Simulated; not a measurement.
# NiO2 (C2/m): notebook

The runs below take NiO2 through phonons, elastic constants, with PBEsol.

All numbers are computed with an electronic-structure code; they aren't measurements. Logs are shortened: lines on timing, memory, paths and dates and some standing lists are left out, and cuts for length are marked.

## 1. The structure

It takes space group C2/m (No. 12, monoclinic). The conventional cell has a = 4.875 Å, b = 2.814 Å, c = 4.802 Å, α = 90.00°, β = 109.55°, γ = 90.00°. Ni (site symmetry 2/m) has 6 O at 1.92 to 1.95 Å as nearest neighbours. Around O (site symmetry m) lie 3 Ni at 1.92 to 1.95 Å.

## 2. Phonons, PBEsol, collinear spin, ferromagnetic start

Contents of input.yaml:

```yaml
crystal:
  lattice:
    - [2.4377, -1.40705, 0.0]
    - [2.4377, 1.40705, 0.0]
    - [-1.6073222799, 0.0, 4.5253057372]
  atoms:
    - { symbol: Ni, position: [0.0, 0.0, 0.0], spin: 1.0 }
    - { symbol: O, position: [0.262, 0.262, 0.769] }
    - { symbol: O, position: [0.738, 0.738, 0.231] }
hamiltonian:
  xc: pbesol
  pseudopotentials: { kind: paw }
magnetization:
  spin_polarized: true
kpoints:
  mp_grid: { grid: [10, 10, 6] }
scf:
  occupations: { method: gaussian, width: 0.01 }
phonons:
  method: dfpt
  dielectric: true
  rigid_motions: translations
```

Potentials or basis: built-in PAW.

Command:

```console
dft run input.yaml --threads 2 --pin off --max-ram 5632MiB --backend cpu --events-out ev --progress --plain --runs-dir out
```

Output:

```text
Warning: RAYON_NUM_THREADS=2 ignored (pool sized by the plan → 2); use --threads N
Engine: dft, x86_64-unknown-linux-gnu
Pseudopotentials: kind: paw
Pseudopotential: Ni, paw, valence charge 18, recommended cutoff 420 eV (normal), Ni.paw
Pseudopotential: O, paw, valence charge 6, recommended cutoff 420 eV (normal), O.paw
Functional definition: PBEsol
  exchange = pbesol_x
  correlation = pbesol_c
Crystal: 3 atoms, lattice volume = 31.043 Å³
Basis set: ecut = 420 eV, 613 PW (Γ), exchange–correlation on 40×40×72 points (8 copies of the dense FFT grid, shifted against one another)
Bands: 20, of which v1, the nominal top of the filled ones, is band 15 counted from 1 (14 counted from 0)
Symmetry: 4 space group operations
Space group: C2/m (ITA 12), of the structure as read, at distance tolerance 3.1e-5 Å
Magnetic group: BNS 12.58 (UNI 65), of the structure as read, at distance tolerance 3.1e-5 Å
k-points: 172 of 600
Non-local potential: Ni, projectors of the file, l = 0: 3, l = 1: 2, l = 2: 3, l = 3: 1
Non-local potential: O, projectors of the file, l = 0: 2, l = 1: 2, l = 2: 1
PAW form: soft (Blöchl's): semilocal exchange-correlation on the pseudo side does not see the compensation charge
PAW frozen core: Ni, regenerated for the run's functional, and the local potential with it (the file was generated under x = pbe(κ = 0.804, μ = 0.2195149727645171), c = pbe(β = 0.06672455060314922))
PAW frozen core: O, regenerated for the run's functional, and the local potential with it (the file was generated under x = pbe(κ = 0.804, μ = 0.2195149727645171), c = pbe(β = 0.06672455060314922))
PAW one-centre angular grid: Ni, 590 points (default); XC on 64 Gauss nodes
PAW one-centre angular grid: O, 110 points (default); XC on 64 Gauss nodes
Initial density: superposition of atomic densities (chi_scale 0.1, normalization cell, long waves kept (reshape's long-wave potential 0.20 eV rms))
Starting moments: Σ|m| = 1 μB on 1 of 3 sites
Initial wavefunctions: pseudopotential atomic-orbital guess
Functional: x = pbesol(κ = 0.804, μ = 0.12345679012345678), c = pbesol(β = 0.046)
SCF 1 converged in 14 iterations: F = -6923.543284 eV  dr2 = 1.13e-10
Bands: 19, of which v1, the nominal top of the filled ones, is band 15 counted from 1 (14 counted from 0)
k-points: 304 of 600 (irreducible under 1 space group operation, time reversal used)
Initial density: read from a saved state, or passed on in memory by an earlier SCF of this step, an earlier step, the calling program or the single point that the run made first
Stability of the state it starts from, as read at its close in the collinear treatment: not read negative (Ritz values of 1 − χ₀K, real part plus size of imaginary part, from 0.57 to 0.64, by its mixing steps under the symmetry group of the SCF that read it); its run was given moments
iter 1 solved again at ethr=6.76e-8 eV; its pass at ethr=3.10e-3 eV (dr2=2.03e-5 eV) is discarded
SCF iter   1: F=—  HF=-6923.543285 eV  |F-HF|=—  |Δ(HF+E_count)|=         —  Δρ=8.80e-7 (↑8.80e-7 ↓8.80e-7)  dr2=8.81e-10  dr2_m=0.00e0  M=0.000 μB ∫|m|=0.000 μB  β_m=0.30  ethr=6.76e-8  ⟨swp⟩=3.9  Hψ=43565  notcnv=0
eigensolver tolerance schedule: the retry pair's looser diagonalisation over-reported the residual by 23016.94 of it (diagonalisation noise at 1.01 of the residual, at the tolerance the schedule requests for it); recorded, not acted on — ethr = c·dr2/N_el stays at c = 1.0e-1
preconditioner: auto → none  [insulator: Δε(μ)=0.733 eV  Ē_g=12.093 eV  σ=0.010 eV  W_gap=1.00  n_scr=8 (ndim 8)  ℏωp=31.3 eV  f_vac=0.137  D(μ)=0.00/eV (n_scr^D=0)  ε∞_Penn≈7.7]
SCF iter   2: F=—  HF=-6923.543284 eV  |F-HF|=—  |Δ(HF+E_count)|=   1.13e-6  Δρ=5.86e-7 (↑5.86e-7 ↓5.86e-7)  dr2=3.21e-10  dr2_m=0.00e0  M=0.000 μB ∫|m|=0.000 μB  β_m=0.25  ethr=2.94e-12  ⟨swp⟩=3.7  Hψ=14887  notcnv=0
SCF iter   3: F=—  HF=-6923.543284 eV  |F-HF|=—  |Δ(HF+E_count)|=  6.00e-11  Δρ=3.07e-7 (↑3.07e-7 ↓3.07e-7)  dr2=1.27e-10  dr2_m=0.00e0  M=0.000 μB ∫|m|=0.000 μB  β_m=0.17  ethr=1.07e-12  ⟨swp⟩=1.5  Hψ=7023  notcnv=0
SCF iter   4: F=-6923.543284 eV  HF=-6923.543284 eV  |F-HF|=5.00e-11  |Δ(HF+E_count)|=  1.27e-11  Δρ=2.40e-7 (↑2.40e-7 ↓2.40e-7)  dr2=6.96e-11  dr2_m=0.00e0  M=0.000 μB ∫|m|=0.000 μB  ethr=1.00e-12  ⟨swp⟩=5.0  Hψ=23070  notcnv=0
SCF 2 converged in 4 iterations: F = -6923.543284 eV  dr2 = 6.96e-11
NSCF: frozen V_eff on 3 k-points
DFPT response loops at Γ: preconditioner auto → Resta (q_TF=auto, 2.713 Å⁻¹)  ε∞=9.0 (no band partly filled); β = 1.00, the filter's whole step (`scf.mixing.beta` (0.30) is not read by the response loops at its default; to damp them type it under 1.00, their step now; it binds the ground state too); Broyden in place of MSR1
── the response to a field inside a basis, on 10×10×6 k-points: an SCF that follows is theirs, and a resumed run solves both again ──
Bands: 16, of which v1, the nominal top of the filled ones, is band 15 counted from 1 (14 counted from 0)
k-points: 165 of 600
Initial density: handed on by an earlier stage of this run
Initial wavefunctions: pseudopotential atomic-orbital guess (no wavefunctions were taken with the density)
Eigensolver: Dense (330 Hₖ)
SCF iter   1: F=—  HF=-6923.546279 eV  |F-HF|=—  |Δ(HF+E_count)|=         —  Δρ=3.99e-4 (↑3.99e-4 ↓3.99e-4)  dr2=3.01e-5  dr2_m=3.96e-22  M=0.000 μB ∫|m|=0.000 μB  β_m=0.30  ethr=1.00e-1
preconditioner: auto → none  [insulator: Δε(μ)=0.725 eV  Ē_g=6.717 eV  σ=0.010 eV  W_gap=1.00  n_scr=8 (ndim 8)  ℏωp=31.3 eV  f_vac=0.137  D(μ)=0.00/eV (n_scr^D=0)  ε∞_Penn≈22.7]
SCF iter   2: F=—  HF=-6923.546287 eV  |F-HF|=—  |Δ(HF+E_count)|=   8.10e-6  Δρ=4.05e-4 (↑4.05e-4 ↓4.05e-4)  dr2=1.03e-4  dr2_m=1.98e-22  M=0.000 μB ∫|m|=0.000 μB  β_m=0.45  ethr=1.00e-7
SCF iter   3: F=—  HF=-6923.546343 eV  |F-HF|=—  |Δ(HF+E_count)|=   5.59e-5  Δρ=7.39e-4 (↑7.39e-4 ↓7.39e-4)  dr2=5.34e-4  dr2_m=6.68e-23  M=0.000 μB ∫|m|=0.000 μB  β_m=0.16  ethr=1.00e-7  recentre
SCF iter   4: F=—  HF=-6923.546287 eV  |F-HF|=—  |Δ(HF+E_count)|=   5.59e-5  Δρ=1.49e-4 (↑1.49e-4 ↓1.49e-4)  dr2=3.93e-6  dr2_m=6.75e-23  M=0.000 μB ∫|m|=0.000 μB  β_m=0.35  ethr=1.00e-7
SCF iter   5: F=-6923.546291 eV  HF=-6923.546291 eV  |F-HF|=2.78e-8  |Δ(HF+E_count)|=   3.78e-6  Δρ=1.07e-5 (↑1.07e-5 ↓1.07e-5)  dr2=4.08e-8  dr2_m=6.11e-25  M=0.000 μB ∫|m|=0.000 μB  ethr=1.31e-8
SCF 1 converged in 5 iterations: F = -6923.546291 eV  dr2 = 4.08e-8
DFPT response loops at Γ: preconditioner auto → Resta (q_TF=auto, 2.713 Å⁻¹)  ε∞=9.1 (no band partly filled); β = 1.00, the filter's whole step (`scf.mixing.beta` (0.30) is not read by the response loops at its default; to damp them type it under 1.00, their step now; it binds the ground state too); Broyden in place of MSR1
SCF converged after 4 iterations
Magnetization: 0.0000 μB (15.0000 up, 15.0000 down)
Absolute magnetization: 0.0000 μB (∫|ρ↑−ρ↓|)
Spin contamination: 0.0000 ħ² per cell (⟨S²⟩ above its minimum at these occupations)
Per-site moments (μB) at R_I (Å): [(0.0, 0.79293863372698), (0.0, 0.79293863372698), (0.0, 0.79293863372698)]
Free energy (F): -6923.543284 eV
Harris-Foulkes:  -6923.543284 eV  (|F-HF|=5.00e-11)
Internal energy: -6923.543284 eV  (E = F + TS)
E sigma→0 (E₀):  -6923.543284 eV
Fermi energy:    7.632600 eV
--- Per-component energies (eV) ---
  E_band       = -493.981874
  E_kinetic    = 618.119295
  E_local      = -5701.559405  (includes V_loc(G=0)·N_el)
  E_nonlocal   = 724.446760
  E_hartree    = 2366.273153
  E_xc         = -227.128019
  E_vxc        = -292.217936  (∫ρ·V_xc dr)
  E_paw        = -1888.397914  (= ΣΔE_a)
  E_vpaw       = -575.321348  (= ΣTr[D̂ρ^β])
  E_aug_tail   = 0.004996  (compensation charges beyond the density's cutoff)
  E_ewald      = -2815.570016
  E_core_change = 0.267865  (= ΣΔE_core)
  E_smearing   = -0.000000  (= −TS)
  E_closure    = 0.000000  (closes the sum)
  Σ components = -6923.543284   (vs F -6923.543284, Δ=0.00e0)
--- Band table (eV; the first three rows and the last of 608) ---
  k-point 0 ↑: bands = ["-96.4059", "-56.9442", "-56.9105", "-56.8158", "-11.6871", "-9.6723", "1.5343", "2.5265", "2.6089", "5.3708", "5.4090", "6.4346", "6.5033", "6.6797", "6.8344", "9.1027", "9.2164", "14.4439", "18.0060"]
  k-point 1 ↑: bands = ["-96.4059", "-56.9442", "-56.9105", "-56.8158", "-11.6362", "-9.7541", "1.7397", "2.5342", "2.6149", "5.3714", "5.4096", "6.2428", "6.4066", "6.4830", "6.9503", "9.1153", "9.2347", "14.7890", "17.9384"]
  k-point 2 ↑: bands = ["-96.4059", "-56.9442", "-56.9105", "-56.8158", "-11.5206", "-9.9304", "2.2343", "2.5497", "2.6270", "5.3727", "5.4110", "5.5109", "6.3513", "6.4405", "6.9819", "9.1396", "9.2705", "15.5919", "17.6495"]
  k-point 303 ↓: bands = ["-96.4018", "-56.9552", "-56.9551", "-56.8094", "-9.9829", "-9.8350", "1.3796", "2.8499", "2.9550", "3.2487", "5.1555", "5.3232", "5.7492", "5.8546", "6.4805", "8.5155", "9.0690", "19.3707", "19.8627"]
--- Phonons (Γ-DFPT): 6 representative perturbations + reference, on 304 of 600 k-points (Σ response iterations 19) ---
  k mesh reduced under 1 symmetry operation, with k and −k counted as one. Each operation leaves every solved perturbation unchanged. A smaller set is not considered because the run solves the response to a homogeneous field
  ASR residual: 3.513e-4 → 0.000e0 eV/Å²; symmetrization residual: 1.996e-5 eV/Å²
  ASR residual per site (eV/Å²): 1.77e-4 3.51e-4 3.51e-4
  Γ frequencies (cm⁻¹): 0.00 0.00 0.00 376.26 395.14 469.63 487.70 495.78 568.53
  ε∞ (high-frequency dielectric tensor):
       17.244237     0.000000    -0.389972
        0.000000    16.823532     0.000000
       -0.389972     0.000000     6.621795
  ε⁰ (static dielectric tensor: ions relaxed, cell fixed):
       21.637648    -0.000000    -0.450499
       -0.000000    20.632958     0.000000
       -0.450499     0.000000     6.709217
  ε⁰ − ε∞ (ionic part):
        4.393411    -0.000000    -0.060527
       -0.000000     3.809426     0.000000
       -0.060527     0.000000     0.087421
  softest optical mode at Γ: 376.26 cm⁻¹; the repairs (sum rule, projections) moved no ω² at Γ by more than (3.01 cm⁻¹)²
  Born effective charges Z* (e; rows j = field, columns β = displacement):
    site 0:
         3.56146   -0.00000   -0.13930
        -0.00000    3.44058    0.00000
        -0.00544    0.00000    0.60431
    site 1:
        -1.78073    0.00000    0.06965
         0.00000   -1.72029   -0.00000
         0.00272   -0.00000   -0.30215
    site 2:
        -1.78073    0.00000    0.06965
         0.00000   -1.72029   -0.00000
         0.00272   -0.00000   -0.30215
  Z* charge neutrality: 3.481e-3 e pre-enforcement
  solved inside a basis spanned on kpoints, on 10×10×6 k-points, its susceptibility summed on 16×16×10: ε∞ is read to err by 6.1e-2, Z* by 2.4e-2 e (field_mesh: kpoints solves on kpoints); Z* is corrected for what the basis lacks
  optical modes at Γ without the LO–TO term, one row a degenerate level:
      ω (cm⁻¹)  modes    IR ((D/Å)²/amu)
        376.26      1             0.0000
        395.14      1             0.0000
        469.63      1            14.0068
        487.70      1            13.1880
        495.78      1             0.0000
        568.53      1             0.5527
  optical modes at Γ + LO–TO along q̂ = [1.0000, 0.0000, 0.0000]:
      ω (cm⁻¹)  modes    IR ((D/Å)²/amu)
        376.26      1             0.0000
        395.14      1             0.0000
        487.70      1            13.1880
        495.78      1             0.0000
        524.98      1            13.4713
        569.71      1             1.0882
  optical modes at Γ + LO–TO along q̂ = [0.0000, 1.0000, 0.0000]:
      ω (cm⁻¹)  modes    IR ((D/Å)²/amu)
        376.26      1             0.0000
        395.14      1             0.0000
        469.63      1            14.0068
        495.78      1             0.0000
        540.11      1            13.1880
        568.53      1             0.5527
  optical modes at Γ + LO–TO along q̂ = [0.0000, 0.0000, 1.0000]:
      ω (cm⁻¹)  modes    IR ((D/Å)²/amu)
        376.26      1             0.0000
        395.14      1             0.0000
        469.73      1            14.0231
        487.70      1            13.1880
        495.78      1             0.0000
        572.15      1             0.5363
```

Wall time 3.4 min (2 threads of Intel Xeon 6975P-C (Granite Rapids), shared host); peak memory 2 GiB.

Results:

- Free energy: -6923.5433 eV
- Band gap on the k mesh: 0.73 eV, indirect (least direct gap 0.89 eV)
- Net moment: 0.00 μB per cell
- Absolute moment: 0.00 μB per cell
- Electronic dielectric tensor (diagonal): 17.24, 16.82, 6.62
- Born charges (mean of the diagonal): Ni +2.54; O -1.27 e
- Highest phonon frequency at Γ, LO-TO splitting left out: 569 cm⁻¹
- Static dielectric tensor (diagonal): 21.64, 20.63, 6.71

Phonon frequencies in cm⁻¹ (negative: imaginary):
| q point | frequencies |
| --- | --- |
| (0.000, 0.000, 0.000) | 0 0 0 376 395 470 488 496 569 |

Electronic dielectric tensor:
```
17.24  0.00 -0.39
 0.00 16.82  0.00
-0.39  0.00  6.62
```

Born effective charge tensors (e):
atom 1, Ni
```
 3.56  0.00 -0.14
 0.00  3.44  0.00
-0.01  0.00  0.60
```
atom 2, O
```
-1.78  0.00  0.07
 0.00 -1.72  0.00
 0.00  0.00 -0.30
```
atom 3, O
```
-1.78  0.00  0.07
 0.00 -1.72  0.00
 0.00  0.00 -0.30
```

Static dielectric tensor, electrons and zone-centre modes:
```
21.64  0.00 -0.45
 0.00 20.63  0.00
-0.45  0.00  6.71
```

Caveat: the PAW data sets come from PBE, with cores solved anew for the run's functional, which leaves a small shift of forces and pressure. A k mesh can miss the band edges.

## 3. Elastic constants, PBEsol, collinear spin, ferromagnetic start

Edit input.yaml of step 2 so:

```diff
@@ -18,5 +18,7 @@
   occupations: { method: gaussian, width: 0.01 }
-phonons:
-  method: dfpt
-  dielectric: true
-  rigid_motions: translations
+output:
+  forces: true
+  stress: true
+elastic:
+  mode: relaxed_ion
+  stencil: two_point
```

Potentials or basis: built-in PAW.

Command:

```console
dft run input.yaml --threads 2 --pin off --max-ram 5632MiB --backend cpu --events-out ev --progress --plain --runs-dir out
```

It took 2.2 min on 2 threads of Intel Xeon 6975P-C (Granite Rapids), shared host; peak memory 0.6 GiB.

It converged, with:

```
Free energy            : -6923.8298 eV
Pressure               : -2.3 GPa
Band gap on the k mesh : 0.87 eV, indirect (least direct gap 1.27 eV)
Net moment             : 0.00 μB per cell
Absolute moment        : 0.00 μB per cell
Voigt bulk modulus     : 94 GPa
```

Stress tensor (GPa, compression positive):
```
-3.89  0.00 -0.02
 0.00 -3.81  0.00
-0.02  0.00  0.69
```

Levels at points of the mesh, in eV from the valence-band top:
Spin up:
```tsv
k point	band 11	band 12	band 13	band 14	band 15	band 16	band 17	band 18	band 19
(0.00, 0.00, 0.00)	-2.16	-1.19	-1.19	-0.76	-0.32	2.22	2.22	7.57	10.83
(0.00, 0.00, -0.50)	-2.16	-2.12	-1.24	-1.24	-0.08	2.25	2.25	9.77	9.80
(0.00, -0.50, 0.00)	-2.93	-2.02	-1.81	-1.66	-1.04	1.38	2.08	12.73	13.20
(0.00, -0.50, -0.50)	-3.02	-1.80	-1.71	-1.71	-1.14	1.65	2.17	11.73	12.26
(-0.50, -0.50, 0.00)	-3.02	-1.80	-1.72	-1.71	-1.14	1.66	2.17	11.74	12.26
(-0.50, -0.50, -0.50)	-2.92	-2.01	-1.81	-1.66	-1.04	1.37	2.08	12.75	13.20
```
Spin down:
| k point | band 12 | band 13 | band 14 | band 15 | band 16 | band 17 | band 18 | band 19 |
| --- | --- | --- | --- | --- | --- | --- | --- | --- |
| (0.00, 0.00, 0.00) | -1.19 | -1.19 | -0.76 | -0.32 | 2.22 | 2.22 | 7.57 | 10.83 |
| (0.00, 0.00, -0.50) | -2.12 | -1.24 | -1.24 | -0.08 | 2.25 | 2.25 | 9.77 | 9.80 |
| (0.00, -0.50, 0.00) | -2.02 | -1.81 | -1.66 | -1.04 | 1.38 | 2.08 | 12.73 | 13.20 |
| (0.00, -0.50, -0.50) | -1.80 | -1.71 | -1.71 | -1.14 | 1.65 | 2.17 | 11.73 | 12.26 |
| (-0.50, -0.50, 0.00) | -1.80 | -1.72 | -1.71 | -1.14 | 1.66 | 2.17 | 11.74 | 12.26 |
| (-0.50, -0.50, -0.50) | -2.01 | -1.81 | -1.66 | -1.04 | 1.37 | 2.08 | 12.75 | 13.20 |

Elastic tensor in Voigt notation (GPa, in the Cartesian axes of the cell as first typed):
```
322  72   6   0   1   0
 72 323   6   0  -1   0
 11  11  20   0  -1   0
  0   0   0   7   0  -1
  1  -1   0   0   6   0
  0   0   0  -1   0 125
```

Caveat: the pressure holds a Pulay correction of +1.0 GPa for the finite cutoff; the PAW data sets come from PBE, with cores solved anew for the run's functional, which leaves a small shift of forces and pressure. A hybrid or GW would open this gap; PBEsol tends to underestimate it.
